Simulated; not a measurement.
# 17O NMR of the central transition in LiBeBO3

Cell: a measured structure from the Crystallography Open Database (COD), taken as it stands.

```cif
data_LiBeBO3
_symmetry_space_group_name_H-M 'P-1'
_symmetry_Int_Tables_number 2
_cell_length_a 4.6260
_cell_length_b 4.6860
_cell_length_c 5.8940
_cell_angle_alpha 68.220
_cell_angle_beta 72.010
_cell_angle_gamma 61.020
loop_
_atom_site_label
_atom_site_type_symbol
_atom_site_symmetry_multiplicity
_atom_site_Wyckoff_symbol
_atom_site_fract_x
_atom_site_fract_y
_atom_site_fract_z
Li Li 2 i 0.7419 0.1288 0.1632
Be Be 2 i 0.3572 0.7275 0.3424
B B 2 i 0.0705 0.4030 0.2692
O7 O 2 i 0.1246 0.6880 0.2083
O9 O 2 i 0.3294 0.0983 0.2598
O11 O 2 i 0.2565 0.5768 0.6603
```

One atom of each set is listed.

Level of theory: DFT, PBE, plane waves and PAW, scalar-relativistic, 420 eV cutoff, Γ-centred 6×6×4 k-points, Fermi–Dirac smearing 0.02 eV.

17O has I = 5/2 and Q = -25.58 mb (Pyykkö 2018); at 28.2 T its Larmor frequency is ν₀ = 162.8 MHz. Only the quadrupole interaction is simulated: positions count from each site's isotropic chemical shift, and J coupling is left out, as are shift anisotropy and dipolar coupling, which fast spinning averages.

Q: Give C_Q, η, the quadrupolar product P_Q = |C_Q|(1 + η²/3)^½, the second-order isotropic shift and the breadth of the pattern (fast magic-angle spinning) for each O site.

A: 

```tsv
site	first shell	C_Q (MHz)	η	P_Q (MHz)	δ_QIS (ppm)	breadth (kHz)
O7	1 B at 1.37 Å, 1 Be at 1.63 Å, angle 124°; also 3 Li at 1.95–2.81 Å	4.07	0.89	4.57	-4.73	1.72
O9	1 B at 1.36 Å, 1 Be at 1.57 Å, angle 134°; also 4 Li at 1.88–3.21 Å	-3.91	0.79	4.29	-4.16	1.54
O11	1 B at 1.40 Å, 2 Be at 1.66–1.74 Å; also 2 Li at 2.02–3.07 Å	4.13	0.95	4.71	-5.02	1.81
```

δ_QIS = −(ν_Q²/30ν₀²)[I(I+1) − 3/4](1 + η²/3) × 10⁶ ppm with ν_Q = 3|C_Q|/[2I(2I−1)]; it falls as 1/B₀² in ppm, and the breadth as 1/B₀ in kHz.

The largest force is 0.4 eV/Å, so the atoms aren't at the calculated equilibrium and relaxing them would move these values.

Timing: the run behind this (12 atoms in its input) took 20 s (wall time) on one thread of Intel Xeon Platinum 8259CL (Skylake/Cascade Lake). The command was `dft run input.yaml --threads 1 --pin off --max-ram 2560MiB --backend cpu --events-out ev --progress --plain --runs-dir out`. The host was shared with other jobs. The program was a development build.
